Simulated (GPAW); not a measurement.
Ti4Ag3, 7 atoms in the cell. The cell holds a slab with vacuum, 7 atoms: a = 2.902 Å, b = 2.902 Å, c = 27.231 Å, α = 90.00°, β = 90.00°, γ = 90.00°.  The cell isn't the ideal one: the (0 0 1) slab of TiAg, cut from the database cell, not relaxed.

```yaml
Program: GPAW 26.7.0
Task: single point
Functional: LDA
Potentials_or_basis: the program's PAW data sets (release 1.2.1) made for this functional
Cutoff: 450 eV
Basis: pw
k_mesh: 9 × 9 × 1
Occupations: fermi-dirac, width 0.05 eV
Spin: no spin polarisation
Maxiter: 150
Dipole_layer: yes
```

Potentials or basis: the program's PAW data sets (release 1.2.1) made for this functional, pw.

Launch:

```console
$ OMP_NUM_THREADS=1 python run.py
```

Hardware: 1 thread of Intel(R) Xeon(R) 6975P-C (Granite Rapids) (shared host).

Problem. Estimate the wall time of this run.

Solution. Run time: 90 s on 1 thread of Intel(R) Xeon(R) 6975P-C (Granite Rapids), with other jobs on the host, peak memory 0.32 GiB. Counts: scf iterations 18, plane waves 5009, bands 84, k points 15.
